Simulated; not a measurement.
# BiSBr — ²⁰⁹Bi nuclear quadrupole resonance

Cell: a COD entry, its atoms then relaxed with PBE in this cell.

```cif
data_BiSBr
_symmetry_space_group_name_H-M 'Pnma'
_symmetry_Int_Tables_number 62
_cell_length_a 8.0200
_cell_length_b 4.0100
_cell_length_c 9.7000
_cell_angle_alpha 90.000
_cell_angle_beta 90.000
_cell_angle_gamma 90.000
loop_
_atom_site_label
_atom_site_type_symbol
_atom_site_symmetry_multiplicity
_atom_site_Wyckoff_symbol
_atom_site_fract_x
_atom_site_fract_y
_atom_site_fract_z
Bi Bi 4 c 0.1474 0.2500 0.8689
S S 4 c 0.8313 0.2500 0.9434
Br Br 4 c 0.5097 0.2500 0.1711
```

One atom of each set is listed.

Level of theory: DFT, PBE, plane waves and PAW, scalar-relativistic, 420 eV cutoff, Γ-centred 4×7×3 k-points, Fermi–Dirac smearing 0.02 eV.

²⁰⁹Bi: I = 9/2, Q = -516.0 mb (year-2017 value). Static lattice, zero field.

Question: The simulated lines lie at 24.1, 26.9, 37.4, 51.0, 51.2 MHz. What are |C_Q|, η and |V_zz| at Bi?

Answer: For I = 9/2 and η = 0 the lines are |C_Q|/24 times 1, 2, 3 and 4; η shifts the lowest up most. At large η the states mix, and weaker lines appear at sums of the main ones; lines under 5 % of the strongest are left out. Here |C_Q| = 312 MHz, η = 0.45 and |V_zz| = 25.0 × 10²¹ V/m². The calculation gives V_zz negative; the lines don't show the sign. The site has 4 S at 2.64–3.37 Å, 4 Br at 3.05–3.43 Å.

Spin–orbit coupling is left out, which by the program's warning shifts gradients at and beside heavy atoms such as Bi by some per cent, and by up to a factor of two. Newer work puts Q(²⁰⁹Bi) near −420 mb, which would lower these couplings by about a fifth.

A run of the calculation behind this (12 atoms in its input) took 3 min (wall time) on one thread of Arm Neoverse V1. Launch command: `dft run input.yaml --threads 1 --pin off --max-ram 2560MiB --backend cpu --events-out ev --progress --plain --runs-dir out`. The host was shared, so the time is rough. The program was a development build.
